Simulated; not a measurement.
Coordination and ²H quadrupole coupling in ZnB₂H₈

Cell: a Materials Project structure (computed, not necessarily an observed phase).

Space group I4_122 (No. 98); a = 6.9028, c = 11.9723 Å.

| site | Wyckoff | site symmetry | x | y | z |
| --- | --- | --- | --- | --- | --- |
| Zn | 4a | 2.22 | 0.0000 | 0.5000 | 0.2500 |
| B | 8f | .2. | 0.7500 | 0.4392 | 0.3750 |
| H7 | 16g | 1 | 0.2494 | 0.4496 | 0.4555 |
| H15 | 16g | 1 | 0.3904 | 0.6629 | 0.3614 |

One atom of each set is listed; the run and its k-mesh use a cell of 22 atoms with edges of 7.72, 7.72, 7.72 Å.

Level of theory: DFT, r2SCAN, plane waves and PAW, scalar-relativistic, 500 eV cutoff, Γ-centred 6×6×6 k-points, Fermi–Dirac smearing 0.02 eV.

Q(²H) = 2.858 mb.

Problem. Order the H environments from the weakest to the strongest quadrupole coupling.
A. H15: 1 B at 1.21 Å
B. H7: 1 B at 1.23 Å; also 1 Zn at 1.84 Å

Solution. B (0.113 MHz, η = 0.33), A (0.127 MHz, η = 0.13).

At H7 and H15 V_zz points along its bond to B (within 5°) in each case. Like point charges on the first shell alone (each adding as 1/d³) would give the same order.

The lattice is static: at room temperature BH₄ may turn and average the couplings of its hydrogen.

The run behind this (22 atoms in its input) needed 1.9 min of wall time on one thread of Arm Neoverse V1. Command: `dft run input.yaml --threads 1 --pin off --max-ram 2560MiB --backend cpu --events-out ev --progress --plain --runs-dir out`. The host was shared, and the program was a development build.
